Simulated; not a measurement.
TiS2 (P-3m1): the band gap by level of theory

Measured values to be reproduced:
- lattice constant a: 3.407 Å (a, experimental database value; Experimental value from Springer Materials database; temperature and sample not stated; quoted in “Crystal growth, characterization and electronic band structure of TiSeS”, 2022, arxiv:2210.12799)
- lattice constant c: 5.695 Å (c, experimental database value; Experimental value from Springer Materials database; temperature and sample not stated; quoted in “Crystal growth, characterization and electronic band structure of TiSeS”, 2022, arxiv:2210.12799)

The calculated numbers come from an electronic-structure code. The values are computed, spin-unpolarised.

The cell is a 3-atom cell of TiS2 (P-3m1) from a materials database; cell and atoms were relaxed with r2SCAN+rVV10. The symmetry is P-3m1 (No. 164, trigonal); a = 3.411 Å, c = 5.741 Å in the conventional setting, 19.28 Å³ an atom. Ti is surrounded by 6 S at 2.42 Å; S is surrounded by 3 Ti at 2.42 Å.

```cif
data_structure
_symmetry_space_group_name_H-M 'P-3m1'
_symmetry_Int_Tables_number 164
_cell_length_a 3.4109
_cell_length_b 3.4109
_cell_length_c 5.7414
_cell_angle_alpha 90.000
_cell_angle_beta 90.000
_cell_angle_gamma 120.000
_cell_volume 57.85
loop_
_atom_site_label
_atom_site_type_symbol
_atom_site_symmetry_multiplicity
_atom_site_Wyckoff_symbol
_atom_site_fract_x
_atom_site_fract_y
_atom_site_fract_z
_atom_site_occupancy
Ti1 Ti 1 a 0.00000 0.00000 0.00000 1
S1 S 2 d 0.66667 0.33333 0.75520 1
```

Relaxed lattice by functional, symmetry kept:

| functional | k mesh | a (Å) | c (Å) | volume (Å³/atom) |
| --- | --- | --- | --- | --- |
| PBE-D3(BJ) | 8×8×2 | 3.361 | 5.512 | 17.98 |
| r2SCAN+rVV10 | 12×12×4 | 3.411 | 5.741 | 19.28 |
| PBE-D4 | 12×12×4 | 3.378 | 5.619 | 18.51 |

On this one geometry the levels give:
```csv
level,k mesh,gap (eV),kind,edges,least direct gap (eV)
LDA,12×12×4,none (overlap 0.18),–,–,–
PBE,12×12×4,none (overlap 0.08),–,–,–
r2SCAN,12×12×4,0.14,indirect,Γ → L,0.62
HSE06,6×6×4,0.61,indirect,Γ → L,1.16
```
All runs use a smearing of 0.02 eV.
Wave cutoffs: 420 eV, 500 eV (r2SCAN).

HSE06 gives an indirect gap of 0.61 eV, from Γ to L; the least direct gap is 1.16 eV at Γ. With r2SCAN, at Γ the top three valence levels group as 2+1 from the top, spread over 144 meV.

The levels disagree on the kind of gap: indirect with r2SCAN, HSE06; no gap with LDA, PBE.

Calculation and measurement side by side:
- Lattice constant a, measured 3.407 Å: PBE-D3(BJ) 3.361 (-1.4 %), r2SCAN+rVV10 3.411 (+0.1 %), PBE-D4 3.378 (-0.9 %).
- Lattice constant c, measured 5.695 Å: PBE-D3(BJ) 5.512 (-3.2 %), r2SCAN+rVV10 5.741 (+0.8 %), PBE-D4 5.619 (-1.3 %).
The calculated lattice is static; the measured one holds thermal expansion and zero-point motion. Reports marked as nanostructured, strained, doped, implanted or mixed samples, and transport gaps, were set aside.

Overlapping bands make a metal at that level, for which these meshes are coarse; small forces, stresses and energy differences are uncertain. A small overlap in a semilocal functional can be an artefact that a hybrid or GW lifts.

The meshes of the hybrids are coarse, so their gaps aren't converged to the digits shown.

The splittings at Γ are without spin-orbit coupling, which regroups them where it is of like size or larger.

Wall times with 3 atoms in the input: LDA single point, 3.6 s on 2 threads; PBE band structure, 3.7 s on 2 threads; r2SCAN single point, 12 s on 2 threads; PBE-D4 relaxation, 16 s on 2 threads; PBE-D3(BJ) relaxation, 35 s on 2 threads; HSE06 single point, 37 s on one NVIDIA H100 GPU, with 2 threads; r2SCAN+rVV10 relaxation, 74 s on 2 threads. They ran on 2 threads of AMD EPYC 7R13 (Zen 3), plus one NVIDIA H100 GPU for one of the runs. Launch command of the longest: `dft run input.yaml --threads 2 --pin off --max-ram 29491MiB --backend cpu --events-out ev --progress --plain --runs-dir out`. Each time covers all that its run computed. The hosts were shared with other jobs. The program was a development build.
